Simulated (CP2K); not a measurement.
**TiAu under changes of volume**

One of the cells (17.588 Å³/atom); the others are scaled copies at fixed shape and fractional positions:

```
CELL_PARAMETERS angstrom
2.98648 0.00000 0.00000
-1.49324 2.58636 0.00000
0.00000 0.00000 4.55402
ATOMIC_POSITIONS crystal
Au 0.33333 0.66667 0.50000
Ti 0.00000 0.00000 0.00000
```

Measurements of this composition are mostly on another form, of space group No. 51.

| Item | Value |
| --- | --- |
| Program | CP2K 2026.2 |
| Functional | PBE |
| Potentials or basis | POTENTIAL_UZH Au GTH-PBE-q11, Ti GTH-PBE-q12; TZVP-MOLOPT-PBE-GTH basis |
| Density cutoff | 6803 eV |
| k mesh | 10 × 10 × 6 |
| Occupations | fermi-dirac, width 0.05 eV |
| Spin | no spin polarisation |

| volume (Å³/atom) | energy over the lowest point (meV/atom) | pressure (GPa) |
| --- | --- | --- |
| 16.533 | 34.68 | 10.4 |
| 16.884 | 16.05 | 6.8 |
| 17.236 | 4.79 | 3.7 |
| 17.588 | 0.00 | 0.9 |
| 17.940 | ? | ? |
| 18.291 | 7.31 | -3.8 |
| 18.643 | 18.10 | -5.8 |

Q: What does the run at 17.940 Å³/atom give?

A: Energy over the lowest point 1.09 meV/atom; pressure -1.6 GPa.

Worked out: A Birch-Murnaghan fit of order 3 (a polynomial in V^(-2/3)) to the other rows has its minimum at 17.69 Å³/atom with B0 = V·E''(V) = 128 GPa and B' = 5.0 at fixed shape and positions, which overstates the stiffness. It gives 1.09 meV/atom at 17.940 Å³/atom, against the run's 1.09, and -dE/dV = -1.7 GPa, against -1.6.

Energies are extrapolated to zero smearing.

Caveats: with these potentials and basis sets, volumes of gold and of layered tellurides can stand 1.5 % and more from those of plane-wave programs; the basis of atomic orbitals isn't converged, which shifts pressures, moduli and gaps.

Timing: 7 timed runs behind this (PBE single point; inputs of 2 atoms) needed 83 s to 2.1 min of wall time each (median 1.8 min), on one thread of Intel Xeon 6975P-C (Granite Rapids). Launch command: `OMP_NUM_THREADS=1 cp2k.psmp -i tiau_eos.inp -o tiau_eos.out`. The hosts were shared, so the times are rough.
